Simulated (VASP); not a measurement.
YSb:

```
Y Sb
1.0
     0.00000    3.09500    3.09500
     3.09500    0.00000    3.09500
     3.09500    3.09500    0.00000
Y Sb
1 1
Direct
  0.50000 0.50000 0.50000
  0.00000 0.00000 0.00000
```

| Item | Value |
| --- | --- |
| Program | VASP 6.6.1 |
| Task | relaxation of cell and atoms |
| Functional | PBEsol |
| Potentials or basis | VASP PAW PBE potentials, release 64 (Y_sv, Sb) |
| Cutoff | 350 eV |
| k mesh | 12 × 12 × 12 |
| Occupations | gaussian, width 0.1 eV |
| Spin | no spin polarisation |

At the start: pressure -2.1 GPa; volume 29.65 Å³/atom.

Task: Where does the relaxation end?

Result: Over 13 steps the energy falls by 6.9 meV/atom and the volume is 28.63 Å³/atom (-3.4 %); space group Fm-3m (No. 225, to 0.05 Å).

The path:
```
step  energy change (eV)  largest force (eV/Å)  pressure (GPa)  volume (Å³)
   1              0.0000                0.0000           -2.12        59.29
   2             -0.0079                0.0000            1.53        55.99
   3             -0.0139                0.0000            0.03        57.26
   4             -0.0139                0.0000           -0.06        57.30
   5             -0.0139                0.0000           -0.04        57.30
   6             -0.0139                0.0000           -0.04        57.29
   7             -0.0139                0.0000           -0.04        57.29
   8             -0.0139                0.0000           -0.04        57.29
   9             -0.0139                0.0000           -0.04        57.29
  10             -0.0139                0.0000           -0.03        57.29
  11             -0.0139                0.0000           -0.03        57.29
  12             -0.0139                0.0000           -0.02        57.28
  13             -0.0139                0.0000            0.00        57.26
```

Final structure:
```
Y Sb
1.0
     0.00000    3.05924    3.05924
     3.05924    0.00000    3.05924
     3.05924    3.05924    0.00000
Y Sb
1 1
Direct
  0.50000 0.50000 0.50000
  0.00000 0.00000 0.00000
```

Caveat: the PAW data sets were made with another functional, which shifts forces and pressure a little.

The PBEsol cell relaxation behind this (2 atoms in its input) took 5.2 min on one MPI rank of Intel Xeon Platinum 8488C (Sapphire Rapids). Launch command: `mpirun -np 1 vasp_std > vasp.out`. The host was shared with other jobs.
